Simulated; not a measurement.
**BaGaSi: what symmetry allows forces and stress to be**

```xyz
3
Lattice="4.2677 0.0000 0.0000 -2.1338 3.6122 0.0734 0.0000 0.1036 5.1064" Properties=species:S:1:pos:R:3 pbc="T T T"
Ba    0.0000    0.1076   -0.2414
Ga    0.0000    2.4654    2.5425
Si    2.1338    1.1429    2.8788
```

All numbers below come from an electronic-structure code, DFT PBE, scalar-relativistic, plane waves, PAW.

Cutoff 420 eV; k points 10×10×8 on the computed 3-atom cell (Γ-centred); Gaussian smearing, width 0.10 eV; no spin polarisation.

This distorted cell has space group Cm, with 2 operations.

**Question.** Without a calculation: in which directions can each atom feel a force?

**Answer.** A force must be left unchanged by every operation that keeps its atom in place, so it lies in the space that those operations leave fixed. Atoms that the group maps onto each other feel forces of one size.
```tsv
atom	site symmetry	operations at the site	equivalent to atom	allowed force (Cartesian)
Ba1	m	2	1	in the plane normal to (1.00, 0.00, 0.00)
Ga2	m	2	2	in the plane normal to (1.00, 0.00, 0.00)
Si3	m	2	3	in the plane normal to (1.00, 0.00, 0.00)
```

That leaves 6 independent force components of 9, tied by 2 conditions that the forces sum to zero, so 4 remain. A relaxation in this cell that keeps the symmetry moves the atoms in these directions alone.

**Question.** And the stress tensor?

**Answer.** It must be invariant under the point group, which leaves 4 independent components: xz, xy vanish.

**Question.** Do the computed values obey this?

**Answer.** Yes. Forces (eV/Å):
```
Ba1  0.000 -0.768  1.633
Ga2  0.000 -0.847 -0.669
Si3  0.000  1.615 -0.964
```

Stress (GPa, compression positive, xx yy zz yz xz xy): 2.53 5.77 4.10 -2.42 0.00 0.00. The program imposes the same operations on density, forces and stress, so this confirms the analysis and is no independent test of the calculation.

Time and hardware: the PBE single point behind this (3 atoms in its input) needed 18 s (wall time) on one thread (processor not recorded). The program was a development build.
